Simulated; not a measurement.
# Several inputs for Cs4PbBr6

Cell: a measured structure from the Crystallography Open Database (COD) whose atoms were relaxed with PBE, the cell held.

Space group R-3c:H (No. 167); a = 13.7222, c = 17.2990 Å, γ = 120.00°.

| site | Wyckoff | site symmetry | x | y | z |
| --- | --- | --- | --- | --- | --- |
| Cs1 | 18e | .2 | 0.0429 | 0.3333 | 0.5833 |
| Cs7 | 6a | 32 | 0.0000 | 0.0000 | 0.2500 |
| Pb | 6b | -3. | 0.0000 | 0.0000 | 0.0000 |
| Br | 36f | 1 | 0.3632 | 0.5023 | 0.5643 |

One atom of each set is listed; the run and its k-mesh use a cell of 22 atoms with edges of 9.80, 9.80, 9.80 Å.

Reference run. Method: Kohn–Sham DFT, PBE, plane waves and PAW, scalar-relativistic, 420 eV cutoff, Γ-centred 3×3×3 k-points, Fermi–Dirac smearing 0.02 eV.

It gives V_zz (10²¹ V/m²) Br 11.05 (η 0.17), Cs7 -7.07 (η 0.00), Pb -1.16 (η 0.00), among others. Each of these runs changes the input as listed (caps on SCF iterations aside):

A. basis.ecutwfc: not typed → 30
B. kpoints.mp_grid.grid: [3, 3, 3] → [2, 2, 2]

(1) Which of these changes matter for the gradients?

Results:

(1) 

| run | Br V_zz (η) | Cs7 V_zz (η) | Pb V_zz (η) | largest change of a gradient tensor, all atoms | note |
| --- | --- | --- | --- | --- | --- |
| A | -0.61 (0.73) | -7.49 (0.00) | -9.60 (0.00) | 10.99 | converged; cutoff below the recommended one; no gap left; on Br the largest value lies along another axis |
| B | 11.03 (0.17) | -7.08 (0.00) | -1.17 (0.00) | 0.04 | converged; mesh coarser than the reference's |

Run A moves them most, on Br (V_zz from 11.05 to -0.61); against its own size the tensor moves most on Pb among sites above 0.3 (by 8.44, V_zz from -1.16 to -9.60). Run A holds a cutoff far too low, so its numbers aren't properties of the crystal.

On the reference run: Spin–orbit coupling is left out, which by the program's warning shifts gradients at and beside heavy atoms such as Pb by some per cent, and by up to a factor of two.

Cost: 3 timed runs behind this (inputs of 22 atoms) needed 9.8 to 74 s of wall time each, on one thread of Intel Xeon 6975P-C (Granite Rapids). Launch command: `dft run input.yaml --threads 1 --pin off --max-ram 3072MiB --backend cpu --events-out ev --progress --plain --runs-dir out`. The hosts were shared, so the times are rough. The program was a development build.
